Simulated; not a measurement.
The system is YSi.

```
Y Si
1.0
     2.14330   -5.28377    0.00000
     2.14330    5.28377    0.00000
     0.00000    0.00000    3.83365
Y Si
2 2
Direct
  0.85937 0.14063 0.25000
  0.14063 0.85937 0.75000
  0.57552 0.42448 0.25000
  0.42448 0.57552 0.75000
```

The cell is a database's computed one.

Base run:

| Item | Value |
| --- | --- |
| Program | unnamed code |
| Functional | PBEsol |
| Potentials or basis | built-in PAW |
| Cutoff | 420 eV (not typed: the program's choice for these potentials) |
| k mesh | 7 × 7 × 7 |
| Occupations | fermi-dirac, width 0.05 eV |
| Spin | no spin polarisation |
| Hubbard terms | Y d U = 8 eV |

Its results: band gap on the k mesh none (metal or under the smearing width); pressure 9.6 GPa; largest force 0.393 eV/Å.

The run is repeated on the same cell with these changes: hubbard terms from Y d U = 8 eV to none; hubbard projectors from ortho-atomic (the default) to none. What comes out?

Band gap on the k mesh none (metal or under the smearing width); pressure -2.7 GPa; largest force 0.069 eV/Å.

Caveats: the PAW data sets come from PBE, with cores solved anew for the run's functional, which leaves a small shift of forces and pressure; U without spin polarisation on a metal has little footing (some runs); the U is typed as a test and isn't derived for this compound (some runs).

Cost: of two timed runs behind this (inputs of 4 atoms), the shorter took 18 s of wall time and the longer 23 s, on 2 threads of Intel Xeon at 2.5 GHz (Skylake/Cascade Lake). Of these: PBEsol+U band structure, 23 s. Launch command: `dft run input.yaml --threads 2 --pin off --max-ram 5120MiB --backend cpu --events-out ev --progress --plain --runs-dir out`. The hosts were shared with other jobs. The program was a development build.
